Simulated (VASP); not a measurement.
SbAs:

```
Sb As
1.0
     2.03271    1.17359    3.71659
    -2.03271    1.17359    3.71659
     0.00000   -2.34718    3.71659
Sb As
1 1
Direct
  0.22910 0.22910 0.22910
  0.77090 0.77090 0.77090
```

The cell is a database's computed one.

| Item | Value |
| --- | --- |
| Program | VASP 6.6.1 |
| Task | relaxation of cell and atoms |
| Functional | rev-vdW-DF2 |
| Potentials or basis | VASP PAW PBE potentials, release 64 (Sb, As) |
| Cutoff | 600 eV |
| k mesh | 12 × 12 × 10 |
| Occupations | gaussian, width 0.03 eV |
| Spin | no spin polarisation |

At the start: pressure 0.6 GPa; volume 26.60 Å³/atom.

**Question.** How do energy, volume and symmetry change on relaxing?

**Answer.** Over 10 steps the energy falls by 5.6 meV/atom and the volume is 26.15 Å³/atom (-1.7 %); space group R3m (No. 160, to 0.05 Å).

Step by step:
| step | energy change (eV) | largest force (eV/Å) | pressure (GPa) | volume (Å³) |
| --- | --- | --- | --- | --- |
| 1 | 0.0000 | 0.2680 | 0.62 | 53.20 |
| 2 | -0.0041 | 0.0303 | -0.81 | 54.00 |
| 3 | -0.0044 | 0.0755 | -0.54 | 53.84 |
| 4 | -0.0073 | 0.0471 | -0.36 | 53.40 |
| 5 | -0.0105 | 0.0099 | 0.11 | 52.42 |
| 6 | -0.0105 | 0.0169 | 0.18 | 52.29 |
| 7 | -0.0111 | 0.0361 | -0.11 | 52.40 |
| 8 | -0.0111 | 0.0366 | -0.11 | 52.40 |
| 9 | -0.0111 | 0.0090 | 0.11 | 52.23 |
| 10 | -0.0112 | 0.0065 | 0.03 | 52.29 |

Final structure:
```
CELL_PARAMETERS angstrom
2.04790 1.18235 3.59945
-2.04790 1.18235 3.59945
0.00000 -2.36471 3.59945
ATOMIC_POSITIONS crystal
Sb 0.23252 0.23252 0.23252
As 0.76747 0.76747 0.76747
```

Caveat: the PAW data sets were made with another functional, which shifts forces and pressure a little.

The rev-vdW-DF2 cell relaxation behind this (2 atoms in its input) took 16 min (wall time) on one MPI rank of AMD EPYC 9R14 (Zen 4). Command: `mpirun -np 1 vasp_std > vasp.out`. The host was shared with other jobs.
